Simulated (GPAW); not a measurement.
## HfS2: band structure with PBEsol

**Experimental background.**

From “Stress-Tuned Optical Transitions in Layered 1T-MX2 (M=Hf, Zr, Sn; X=S, Se) Crystals”, 2022, pmc:9565717, for a bulk crystal of HfS2: band gap 1.96 eV (indirect).

HfS2:

```
Hf S
1.0
     3.63966    0.00000    0.00000
    -1.81983    3.15204    0.00000
     0.00000    0.00000    6.05556
Hf S
1 2
Direct
  0.00000 0.00000 0.00000
  0.33333 0.66667 0.23605
  0.66667 0.33333 0.76395
```

The cell is a database's computed one.

| Property | Result |
| --- | --- |
| Program | GPAW 26.7.0 |
| Task | band structure |
| Functional | PBEsol |
| Potentials or basis | PAW data sets generated in the run's folder for this functional |
| Cutoff | 600 eV |
| Basis | pw |
| k mesh | 8 × 8 × 5 |
| Occupations | fermi-dirac, width 0.05 eV |
| Spin | no spin polarisation |
| Maxiter | 150 |
| Band path | GMKGALHA,LM,KH |
| Band points | 80 |

```
Pressure                : -1.3 GPa
Largest force           : 0.021 eV/Å
Band gap on the k mesh  : 1.12 eV, indirect (least direct gap 1.84 eV)
Band gap along the path : 1.10 eV, indirect (least direct gap 1.90 eV)
```

Forces on the atoms (eV/Å):
```
Hf   0.000  0.000  0.000
S    0.000  0.000  0.021
S    0.000  0.000 -0.021
```

Stress tensor (GPa, compression positive):
```
-1.84  0.00  0.00
 0.00 -1.84  0.00
 0.00  0.00 -0.17
```

Levels at the corners of the path, in eV from the valence-band top:
```
point  band 9  band 10  band 11  band 12  band 13  band 14  band 15  band 16
    Γ   -2.76    -0.07    -0.03    -0.03     1.94     1.94     2.62     5.35
    M   -2.45    -2.41    -1.77    -1.25     1.25     3.98     3.98     6.27
    K   -3.49    -2.04    -2.04    -1.64     2.53     3.67     3.67     5.65
    Γ   -2.76    -0.07    -0.03    -0.03     1.94     1.94     2.62     5.35
    A   -2.74    -1.64    -0.12    -0.12     1.91     1.91     2.87     5.86
    L   -2.56    -2.29    -1.07    -0.91     1.10     3.96     4.02     5.71
    H   -3.64    -2.06    -1.76    -1.76     2.69     3.37     3.37     6.17
    A   -2.74    -1.64    -0.12    -0.12     1.91     1.91     2.87     5.86
    L   -2.56    -2.29    -1.07    -0.91     1.10     3.96     4.02     5.71
    M   -2.45    -2.41    -1.77    -1.25     1.25     3.98     3.98     6.27
    K   -3.49    -2.04    -2.04    -1.64     2.53     3.67     3.67     5.65
    H   -3.64    -2.06    -1.76    -1.76     2.69     3.37     3.37     6.17
```

It took 3.7 min on 1 thread of Intel(R) Xeon(R) Processor @ 2.50GHz (Skylake/Cascade Lake) (shared host), peak memory 0.39 GiB.

Measured gap of HfS2: 1.96 eV (indirect; quoted in “Stress-Tuned Optical Transitions in Layered 1T-MX2 (M=Hf, Zr, Sn; X=S, Se) Crystals”, 2022, pmc:9565717). This calculation gives 1.10 eV (-0.86 eV). Spin-orbit coupling on Hf is left out. The value is that of PBEsol, without temperature or zero-point motion. Semilocal functionals fall short of measured gaps as a rule. The cell is a database's relaxed one, not the measured one, which moves gaps too.

Caveat: spin-orbit coupling is left out, which moves the levels of the heavy elements; this functional lacks dispersion, which binds the layers, so the pressure and a relaxed spacing across them are unreliable.
